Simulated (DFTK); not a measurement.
Runs of DFTK 0.8.2 on NaBi. The structure is tetragonal, space group P4/mmm (No. 123). The conventional cell has a = 3.405 Å, b = 3.405 Å, c = 4.867 Å, α = 90.00°, β = 90.00°, γ = 90.00°. Bi (site symmetry 4/mmm) is surrounded by 4 Bi at 3.41 Å and 8 Na at 3.42 Å. Na (site symmetry 4/mmm) is surrounded by 4 Na at 3.41 Å and 8 Bi at 3.42 Å. The cell is a database's computed one.

```csv
task,level,potentials or basis,k mesh,cutoff (eV),valence electrons,mesh quality,gap on the mesh (eV),pressure (GPa)
band structure,BJ06,"in-house norm-conserving set (r2SCAN, scalar relativistic)",5 × 5 × 4,1252,"Bi 15, Na 9",coarse,none,-
band structure,LDA,"cp2k.nc.sr.lda.v0_1.largecore.gth (LDA, GTH, large core)",8 × 8 × 6,544,"Bi 5, Na 1",not flagged,none,-2.7
band structure,PBE,"cp2k.nc.sr.pbe.v0_1.largecore.gth (PBE, GTH, large core)",8 × 8 × 6,544,"Bi 5, Na 1",not flagged,none,(a)
band structure,PBEsol,SG15 1.2 (PBE),7 × 7 × 5,952,"Bi 15, Na 9",not flagged,none,-
single point,PBE,dojo.nc.sr.pbe.v0_4_1.standard.upf (PBE),8 × 8 × 6,1197,"Bi 15, Na 9",not flagged,none,0.9
band structure,TASK,"cp2k.nc.sr.pbe.v0_1.largecore.gth (PBE, GTH, large core)",8 × 8 × 6,707,"Bi 5, Na 1",not flagged,none,1.3
```

Alike in all rows: no spin polarisation; cell as given; smearing fermi-dirac 0.05 eV.

Problem. Fill in the values left out.

Solution. (a) 0.8.

Caveats: some runs use coarse meshes; spin-orbit coupling is left out, which moves the levels of the heavy elements; the potentials were made for another functional, which shifts forces and pressure (some runs); GTH potentials come without recommended cutoffs, and this one wasn't checked for convergence (some runs); this set keeps more shells in the core, which shifts pressures and gaps (some runs); the program warned that the kinetic-energy density falls under its von Weizsäcker bound, which can give unphysical results (some runs); the program leaves the constant c of mgga_x_tb09 at 1, so the potential is Becke-Johnson's (BJ06) and not Tran and Blaha's, with levels but no total energy (some runs).

A k mesh can miss the band edges, and the runs leave out spin-orbit coupling on Bi.

A gap of «none» marks a metal or a gap under the smearing width.

Timing: 6 timed runs behind this (inputs of 2 atoms) took 39 s to 5.1 min of wall time each (median 2.6 min), on one thread of Intel Xeon Platinum 8375C (Ice Lake) or Intel Xeon Platinum 8488C (Sapphire Rapids). Of these: LDA band structure, 39 s; PBE band structure, 53 s; TASK band structure, 2.6 min; PBEsol band structure, 2.6 min; PBE single point, 5.1 min. Launch command: `julia --threads=1 run.jl`. Each time covers all that its run computed. The hosts were shared with other jobs.
